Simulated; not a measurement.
SiC (Moissanite):

```xyz
4
Lattice="3.0760 0.0000 0.0000 -1.5380 2.6639 0.0000 0.0000 0.0000 5.0480" Properties=species:S:1:pos:R:3 pbc="T T T"
Si    1.5380    0.8880    2.5240
Si    0.0000    1.7759    0.0000
C     1.5380    0.8880    4.4675
C     0.0000    1.7759    1.9435
```

Base run:

- Program: an electronic-structure code
- Functional: r2SCAN
- Potentials or basis: all-electron LAPW, scalar-relativistic
- Cutoff: 325 eV (chosen from the basis error)
- Basis error allowed: 0.002 eV/atom
- k mesh: 10 × 10 × 5
- Occupations: fermi-dirac, width 0.05 eV
- Spin: no spin polarisation

Its results: band gap on the k mesh 2.86 eV, indirect (least direct gap 4.59 eV); pressure 0.2 GPa; largest force 0.767 eV/Å.

Problem. The run is repeated on the same cell with these changes: functional from r2SCAN to PBEsol. What comes out?

Solution. Band gap on the k mesh 2.33 eV, indirect (least direct gap 3.96 eV); pressure 0.2 GPa; largest force 0.746 eV/Å.

r2SCAN gives the wider gap, since meta-GGAs in the generalised Kohn-Sham scheme recover part of the derivative discontinuity.

Caveats: the mesh misses the band edges, which the band path finds closer together.

Wall-clock times with 4 atoms in the input: PBEsol band structure, 9.7 s; r2SCAN band structure, 12 s. They ran on 2 threads of AMD EPYC 7R13 (Zen 3). Each time covers all that its run computed. The hosts were shared, and the program was a development build.
